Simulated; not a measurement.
NbRu, DFT, PBE, PAW with the program's default frozen-core files, scalar-relativistic, run on 1 thread of Arm Neoverse V1 on a shared host.

The cell is COD entry 1523398, as deposited and not checked against the literature; nothing was relaxed. The listed cell was then made from it by scaling, straining or moving an atom.

Command: `dft run input.yaml --threads 1 --pin off --max-ram 2048MiB --backend cpu --events-out ev --progress --plain --runs-dir out`

```yaml
crystal:
  lattice:
    - [3.2000404039, 0.0, 0.0]
    - [0.0, 3.2000404039, 0.0]
    - [0.0, 0.0, 3.15216]
  atoms:
    - { symbol: Nb, position: [0.0, 0.0, 0.0] }
    - { symbol: Ru, position: [0.5, 0.5, 0.5] }
kpoints:
  mp_grid: { grid: [11, 11, 11] }
scf:
  occupations: { method: fermi_dirac, width: 0.03 }
hamiltonian:
  xc: pbe
  pseudopotentials: { kind: paw }
output:
  forces: true
  stress: true
  eigenvalues: true
  efg: { contact_densities: true }
```

How large is the problem that the program sets up?

126 irreducible k-points, 619 plane waves at Γ, 19 bands.

Estimate the wall time and the peak memory.

5.5 s of wall time for 6 SCF iterations, with a peak of 0.4 GiB. Times on shared machines scatter by tens of per cent.

And the same cell and mesh by full-potential LAPW, asked for forces, stress, eigenvalues, on the same hardware?

54 s, peak memory 0.67 GiB.

And the same cell and mesh by all-electron PAW (datasets made for this crystal), asked for forces, stress, eigenvalues, efg, on the same hardware?

21 s, peak memory 0.65 GiB.
